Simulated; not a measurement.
A 6-atom cell of FeAs2 (Pnnm) from a materials database at its r2SCAN geometry, run in a plane-wave code at 4 levels of theory. Calculated for a static, non-magnetic cell.

The r2SCAN input:
```yaml
crystal:
  lattice:
    - [5.2501486907, 0.0, 0.0]
    - [0.0, 5.9665710599, 0.0]
    - [0.0, 0.0, 2.8722739923]
  atoms:
    - { symbol: Fe, position: [0.0, 0.0, 0.0] }
    - { symbol: Fe, position: [0.5, 0.5, 0.5] }
    - { symbol: As, position: [0.1786698777, 0.3630317125, 0.0] }
    - { symbol: As, position: [0.8213301223, 0.6369682875, 0.0] }
    - { symbol: As, position: [0.6786698777, 0.1369682875, 0.5] }
    - { symbol: As, position: [0.3213301223, 0.8630317125, 0.5] }
kpoints:
  mp_grid: { grid: [6, 4, 8] }
  band_path:
    path:
      - [0.0, 0.0, 0.0]
      - [0.5, 0.0, 0.0]
      - [0.5, 0.5, 0.0]
      - [0.0, 0.5, 0.0]
      - [0.0, 0.0, 0.5]
      - [0.5, 0.0, 0.5]
      - [0.5, 0.5, 0.5]
      - [0.0, 0.5, 0.5]
      - [0.0, 0.494792, 0.182292]
      - [0.0, 0.0, 0.28125]
      - [0.0, 0.25, 0.25]
    npoints: 1
hamiltonian:
  xc: r2scan
scf:
  occupations: { method: fixed }
  n_extra_bands: 5
output:
  forces: true
  stress: true
  eigenvalues: true
```

Main results, then, where recorded, the levels near the gap in eV from the Fermi energy (columns number the bands from 0), one row a point of the path (Γ, X, S, Y, Z, U, R, T, (0, 0.495, 0.182), Γ–Z (0.56), (0, 1/4, 1/4)):
```
Crystal: 6 atoms, lattice volume = 89.975 Å³
Symmetry: 8 space group operations
Space group: Pnnm (ITA 58)
```
```
Basis set: ecut = 500 eV, 2293 PW (Γ)
k-points: 60 of 192
SCF converged after 10 iterations
Free energy (F): -28430.915446 eV
Fermi energy:    14.606580 eV
--- Forces (eV/Å), atoms counted from 1 ---
  atom   1  Fe      0.00000      0.00000      0.00000
  atom   2  Fe      0.00000      0.00000      0.00000
  atom   3  As    -0.00125      0.00216      0.00000
  atom   4  As      0.00125    -0.00216      0.00000
  atom   5  As    -0.00125    -0.00216      0.00000
  atom   6  As      0.00125      0.00216      0.00000
--- Stress (GPa, compression-positive) ---
        0.003577       0.000000       0.000000
        0.000000      -0.001524       0.000000
        0.000000       0.000000      -0.004887
  P = ⅓ Tr σ = -0.0009 GPa (-0.009 kbar)
```
```tsv
band_43	band_44	band_45	band_46	band_47	band_48
-0.295	-0.210	-0.078	2.011	2.731	4.623
-0.625	-0.308	-0.308	3.640	3.640	4.118
-0.987	-0.248	-0.248	1.800	1.800	4.774
-0.342	-0.209	-0.209	2.870	2.870	3.320
-1.046	-0.355	-0.355	0.870	0.870	2.366
-0.903	-0.441	-0.441	1.164	1.164	2.074
-0.842	0.000	0.000	0.947	0.947	2.892
-0.981	-0.418	-0.418	0.856	0.856	1.289
-0.887	0.004	0.004	1.403	1.426	3.235
-0.808	-0.690	-0.212	0.516	1.152	2.050
-0.711	-0.418	-0.060	0.634	1.224	2.414
```

The r2SCAN gap is indirect, 0.51 eV (k = (0, 0.495, 0.182) to Γ–Z (0.56 of the way from Γ)), below the direct gap of 0.69 eV at k = (0, 1/4, 1/4).

HSE06. Against the first input these blocks differ (the band path and keys that only write files left aside):
```yaml
kpoints:
  mp_grid: { grid: [4, 4, 6] }
hamiltonian:
  xc: hse06
```

```
Basis set: ecut = 420 eV, 1735 PW (Γ)
k-points: 36 of 96
Exchange kernel: α = 0.2500, screened, ω = 0.2079 Å⁻¹, Wigner–Seitz truncation, v(0) = 1044.3248 eV·Å³, q-mesh 4×4×6
hybrid outer 1: dexx = +3.580e-1 eV, tail = 1.63e-3 eV
hybrid outer 2: dexx = +4.538e-5 eV, tail = 1.08e-6 eV, Δε = 1.09e-2 eV, ΔF = 1.11e-2 eV/Å
hybrid outer 3: dexx = +2.571e-7 eV, tail = 2.61e-9 eV, Δε = 6.85e-4 eV, ΔF = 1.53e-4 eV/Å
hybrid SCF converged: 3 outer / 22 inner (+5 warm-up)
Free energy (F): -28387.058275 eV
Fermi energy:    14.240363 eV
--- Forces (eV/Å), atoms counted from 1 ---
  atom   1  Fe      0.00000      0.00000      0.00000
  atom   2  Fe      0.00000      0.00000      0.00000
  atom   3  As      0.02270      0.18612      0.00000
  atom   4  As    -0.02270    -0.18612      0.00000
  atom   5  As      0.02270    -0.18612      0.00000
  atom   6  As    -0.02270      0.18612      0.00000
--- Stress (GPa, compression-positive) ---
       -3.886960       0.000000       0.000000
        0.000000      -0.681611       0.000000
        0.000000       0.000000      -4.036618
  P = ⅓ Tr σ = -2.8684 GPa (-28.684 kbar)
```
```tsv
band_43	band_44	band_45	band_46	band_47	band_48
-1.008	-0.824	-0.481	2.791	3.439	5.339
-1.201	-0.676	-0.676	4.261	4.261	5.104
-1.018	-0.859	-0.859	2.532	2.532	5.542
-1.051	-0.630	-0.630	3.635	3.635	4.112
-1.556	-0.888	-0.888	1.815	1.815	3.408
-1.594	-0.860	-0.860	2.226	2.226	2.772
-1.544	0.000	0.000	2.018	2.018	3.803
-1.714	-0.245	-0.245	1.725	1.725	2.126
-1.146	-0.399	-0.384	1.979	1.998	4.111
-1.128	-1.102	-0.593	1.325	1.895	2.869
-1.155	-0.567	-0.319	1.374	1.811	3.184
```

With HSE06 the valence top lies at R and the conduction bottom at Γ–Z (0.56 of the way from Γ), 1.33 eV higher; the smallest vertical gap, at k = (0, 1/4, 1/4), is 1.69 eV. With the atoms held, the mean pressure is -2.9 GPa (compression positive). The stress of a hybrid is loosely converged here.

DDH-PBE0. Against the first input these blocks differ (the band path and keys that only write files left aside):
```yaml
crystal:
  host: atoms
kpoints:
  mp_grid: { grid: [4, 4, 6] }
hamiltonian:
  xc:
    exchange: pbe
    correlation: pbe
    exx: { coeff: inverse_dielectric }
```

```
ε∞ on k-mesh 2×2×4 of a primitive cell: xx 25.9322, yy 35.6977, zz 23.6593; 3/Tr ε∞, of that cell with its empty space = 0.03517444409425563
Basis set: ecut = 420 eV, 1735 PW (Γ)
k-points: 36 of 96
hybrid outer 1: dexx = +1.668e-3 eV, tail = 8.38e-7 eV
hybrid outer 2: dexx = +2.539e-8 eV, tail = 3.10e-9 eV, Δε = 1.90e-4 eV, ΔF = 3.17e-4 eV/Å
hybrid SCF converged: 2 outer / 11 inner (+5 warm-up)
Free energy (F): -28387.006005 eV
Fermi energy:    14.749828 eV
--- Forces (eV/Å), atoms counted from 1 ---
  atom   1  Fe      0.00000      0.00000      0.00000
  atom   2  Fe      0.00000      0.00000      0.00000
  atom   3  As      0.00502    -0.17408      0.00000
  atom   4  As    -0.00502      0.17408      0.00000
  atom   5  As      0.00502      0.17408      0.00000
  atom   6  As    -0.00502    -0.17408      0.00000
--- Stress (GPa, compression-positive) ---
        3.039058       0.000000       0.000000
        0.000000       1.313085       0.000000
        0.000000       0.000000       1.318265
  P = ⅓ Tr σ = 1.8901 GPa (18.901 kbar)
```
```tsv
band_43	band_44	band_45	band_46	band_47	band_48
-0.317	-0.233	-0.195	1.916	2.721	4.538
-0.647	-0.329	-0.329	3.519	3.519	4.026
-0.967	-0.274	-0.274	1.674	1.674	4.665
-0.362	-0.264	-0.264	2.740	2.740	3.231
-1.061	-0.415	-0.415	0.827	0.827	2.233
-0.986	-0.521	-0.521	1.122	1.122	2.027
-0.916	0.000	0.000	0.877	0.877	2.780
-1.066	-0.392	-0.392	0.806	0.806	1.184
-0.965	-0.034	-0.032	1.382	1.405	3.125
-0.850	-0.763	-0.351	0.466	1.098	1.951
-0.755	-0.436	-0.126	0.589	1.192	2.308
```

DDH-PBE0 gives an indirect gap of 0.47 eV, from R to Γ–Z (0.56 of the way from Γ); the least direct gap is 0.71 eV at k = (0, 1/4, 1/4). The mean pressure at these positions is +1.9 GPa, compression counted positive. The stress of a hybrid is loosely converged here.

Question: In the first input these blocks are replaced (the band path and keys that only write files left aside):
```yaml
kpoints:
  mp_grid: { grid: [4, 4, 6] }
hamiltonian:
  xc: pbe0
```
What comes out?

Answer:
```
Basis set: ecut = 420 eV, 1735 PW (Γ)
k-points: 36 of 96
hybrid outer 1: dexx = +5.060e-1 eV, tail = 1.85e-3 eV
hybrid outer 2: dexx = +7.897e-5 eV, tail = 1.60e-6 eV, Δε = 1.40e-2 eV, ΔF = 1.29e-2 eV/Å
hybrid outer 3: dexx = +3.826e-7 eV, tail = 3.02e-9 eV, Δε = 7.23e-4 eV, ΔF = 2.58e-4 eV/Å
hybrid SCF converged: 3 outer / 21 inner (+5 warm-up)
Free energy (F): -28387.283818 eV
Fermi energy:    13.902353 eV
--- Forces (eV/Å), atoms counted from 1 ---
  atom   1  Fe      0.00000      0.00000      0.00000
  atom   2  Fe      0.00000      0.00000      0.00000
  atom   3  As      0.01923      0.20502      0.00000
  atom   4  As    -0.01923    -0.20502      0.00000
  atom   5  As      0.01923    -0.20502      0.00000
  atom   6  As    -0.01923      0.20502      0.00000
--- Stress (GPa, compression-positive) ---
       -4.110081       0.000000       0.000000
        0.000000      -0.735250       0.000000
        0.000000       0.000000      -4.263293
  P = ⅓ Tr σ = -3.0362 GPa (-30.362 kbar)
```
```tsv
band_43	band_44	band_45	band_46	band_47	band_48
-1.072	-0.872	-0.532	3.495	4.126	6.050
-1.279	-0.692	-0.692	4.948	4.948	5.827
-1.087	-0.868	-0.868	3.214	3.214	6.253
-1.091	-0.667	-0.667	4.322	4.322	4.817
-1.594	-0.934	-0.934	2.531	2.531	4.123
-1.667	-0.909	-0.909	2.955	2.955	3.477
-1.613	0.000	0.000	2.741	2.741	4.510
-1.790	-0.242	-0.242	2.432	2.432	2.817
-1.178	-0.427	-0.408	2.655	2.674	4.812
-1.144	-1.099	-0.649	2.021	2.553	3.566
-1.157	-0.620	-0.301	2.058	2.465	3.867
```
The PBE0 gap is indirect, 2.02 eV (R to Γ–Z (0.56 of the way from Γ)), below the direct gap of 2.36 eV at k = (0, 1/4, 1/4). The mean pressure at these positions is -3.0 GPa, compression counted positive. The stress of a hybrid is loosely converged here.

Small level splittings and stresses of the hybrids carry the error of their coarser meshes.

Totals of different functionals can't be compared.

Spin-orbit coupling is left out.

The meshes of the hybrids are coarse, so their gaps aren't converged to the digits shown.

Timing: 8 timed runs behind this (inputs of 6 atoms) needed 8 s to 4.3 min of wall time each (median 77 s), on 4 threads of Arm Neoverse V1. For example: PBE band structure, 8 s; r2SCAN single point, 15 s; PBE relaxation, 18 s; r2SCAN relaxation, 54 s; PBE0 single point, 3.6 min; HSE06 single point, 3.7 min. Launch command: `dft run input.yaml --threads 4 --pin off --max-ram 5529MiB --backend cpu --events-out ev --progress --plain --runs-dir out`. This isn't a like-for-like benchmark. The machines were shared with other jobs. The program was a development build.
